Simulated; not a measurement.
## Al₂Ru: random displacements

All numbers below come from DFT PBE, scalar-relativistic, plane waves, PAW. Settings: plane waves to 420 eV, k-mesh 10×10×10 (Γ-centred), Gaussian smearing 0.03 eV. No spin polarisation. Energies are free energies at this smearing, counted from the undisturbed cell; pressure is positive in compression.

The starting cell (relaxed at this level; it needn't be the usual structure):

```
CELL_PARAMETERS angstrom
0.00000 4.02632 4.41770
2.36907 0.00000 4.41770
2.36907 4.02632 0.00000
ATOMIC_POSITIONS crystal
Al 0.07901 0.42099 0.07901
Al 0.42099 0.07901 0.42099
Al 0.17099 0.82901 0.17099
Al 0.82901 0.17099 0.82901
Ru 0.75000 0.75000 0.75000
Ru 0.50000 0.50000 0.50000
```

The atoms are displaced (Å, in the unstrained cell):

```
atom ux uy uz
 Al1   0.024   0.069   0.390
 Al2   0.144   0.005  -0.245
 Al3  -0.019  -0.317   0.025
 Al4  -0.019   0.403  -0.300
 Ru5   0.243  -0.022  -0.236
 Ru6  -0.373  -0.138   0.367
```

Strain (Voigt, engineering shear): (0.0518, -0.0122, 0.0343, -0.0091, -0.0371, -0.0544).

Q: What are the energy change, the stress and the forces?

A: ΔE = 935.3 meV/atom; stress (xx, yy, zz, yz, xz, xy; compression positive) (-0.11, 22.97, 9.22, 6.88, 6.74, 2.78) GPa.
```
atom Fx (eV/Å) Fy Fz
 Al1      -1.89  -0.35  -3.46
 Al2       0.03  -0.41   1.23
 Al3       1.77   8.10   3.68
 Al4      -1.10  -8.65  -1.25
 Ru5      -1.40  -0.55   2.05
 Ru6       2.59   1.86  -2.26
```

Cost: 1 run of about 1.9 core-minutes, on Intel Xeon Processor @ 2.70GHz (shared hosts).